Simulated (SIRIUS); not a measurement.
Runs of SIRIUS 7.12.0 on BaFeO3. It takes space group Pm-3m (No. 221, cubic). The conventional cell has a = 4.020 Å, b = 4.020 Å, c = 4.020 Å, α = 90.00°, β = 90.00°, γ = 90.00°. Around Ba (site symmetry m-3m) lie 12 O at 2.84 Å. Fe (site symmetry m-3m) has 6 O at 2.01 Å as nearest neighbours. O (site symmetry 4/mmm) has 2 Fe at 2.01 Å as nearest neighbours. 

| level | U | form of the Hubbard term | hubbard projectors | start of the occupations | gap on the mesh (eV) | pressure (GPa) | moment (μB) |
| --- | --- | --- | --- | --- | --- | --- | --- |
| PBEsol+U | Fe d U = 4 eV | simplified (Dudarev) | orthogonalised atomic orbitals | the program's own | none | (a) | 4.00 |
| PBEsol+U | Fe d U = 6 eV | simplified (Dudarev) | orthogonalised atomic orbitals | the program's own | none | -5.5 | 4.00 |
| PBEsol+U | Fe d U = 2 eV | simplified (Dudarev) | orthogonalised atomic orbitals | the program's own | none | (b) | 3.93 |
| PBEsol+U | Fe d U = 8 eV | simplified (Dudarev) | orthogonalised atomic orbitals | the program's own | none | -3.3 | 4.00 |
| PBEsol | - | - | - | - | none | -11.6 | 3.88 |

Alike in all rows: task single point; potentials or basis PseudoDojo 0.4.1 PBE standard (scalar relativistic); spin collinear, ferromagnetic start; cell as given; k mesh 3 × 3 × 3; cutoff (eV) 1228; smearing fermi-dirac 0.05 eV; the mesh is coarse, so values aren't converged.

**Question.** Estimate the missing entries.

**Answer.** (a) -7.7; (b) -10.0.

Caveats: all runs use coarse meshes; this release of the barium file is off; the potentials were made for another functional, which shifts forces and pressure; a cell with one magnetic atom can't hold antiferromagnetic order, which such compounds often take; semilocal functionals often make such compounds metallic where correlation or magnetic order opens a gap, which also shifts bond lengths (some runs).

A k mesh can miss the band edges, and the runs leave out spin-orbit coupling on Ba.

A gap of «none» marks a metal or a gap under the smearing width.

Wall-clock times with 5 atoms in the input: PBEsol single point, 1.7 min; PBEsol+U single point (4 runs), 99 s to 1.8 min each. They ran on one thread of Intel Xeon at 2.5 GHz (Skylake/Cascade Lake). This isn't a like-for-like benchmark. The hosts were shared with other jobs.
